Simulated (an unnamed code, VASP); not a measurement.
**Two plane-wave programs on AgO**

Contents of INCAR:

```
ALGO = Normal
EDIFF = 1E-7
ENCUT = 520
GGA = PE
ISIF = 2
ISMEAR = -1
LASPH = T
LCHARG = F
LREAL = F
LWAVE = F
NBANDS = 25
NELM = 100
PREC = Accurate
SIGMA = 5E-4
```

File KPOINTS:

```
k-points
0
Gamma
  8 8 5
```

File POSCAR:

```
AgO
1.0
    2.8950000000     -1.7500000000      0.0000000000
    2.8950000000      1.7500000000      0.0000000000
   -1.6568900000      0.0000000000      5.2549800000
Ag O
2 2
Direct
    0.0000000000      0.5000000000      0.0000000000
    0.5000000000      0.0000000000      0.5000000000
    0.9650000000      0.0350000000      0.2500000000
    0.0350000000      0.9650000000      0.7500000000
```

Input for the unnamed code:

```yaml
crystal:
  lattice:
    - [2.895, -1.75, 0.0]
    - [2.895, 1.75, 0.0]
    - [-1.65689, 0.0, 5.25498]
  atoms:
    - { symbol: Ag, position: [0.0, 0.5, 0.0] }
    - { symbol: Ag, position: [0.5, 0.0, 0.5] }
    - { symbol: O, position: [0.965, 0.035, 0.25] }
    - { symbol: O, position: [0.035, 0.965, 0.75] }
hamiltonian:
  xc: pbe
  pseudopotentials: { kind: paw }
basis:
  ecutwfc: 420
kpoints:
  mp_grid: { grid: [8, 8, 5] }
scf:
  occupations: { method: fermi_dirac, width: 0.0005 }
  lower_state_search: "off"
  algorithm: density_mixing
  max_iter: 60
  mixing: {}
output:
  forces: true
  stress: true
```

Alike in both runs: task single point; functional PBE; k mesh 8 × 8 × 5; occupations fermi-dirac, width 0.0005 eV; no spin polarisation.

|  | VASP | unnamed code |
| --- | --- | --- |
| version | VASP 6.6.1 | unnamed code |
| potentials or method | VASP PAW PBE potentials, release 64 (Ag, O) | PAW, plane waves, scalar-relativistic |
| plane-wave cutoff (eV) | 520 | 420 |
| valence electrons in the cell | 34 | 50 |

```csv
,VASP,unnamed code,unnamed code less VASP
pressure (GPa),13.7,13.9,+0.24
largest component of the traceless stress (GPa),15.36,15.25,-0.109
rms of the force components (eV/Å),0.770,0.766,-0.0033
```

Atom by atom the forces differ by 0.003 eV/Å (rms over components). The two sets of potentials don't hold the same shells in valence.

Caveats: forces of over 1 eV/Å show positions far from the minimum, so gaps and moduli don't describe the material at rest.
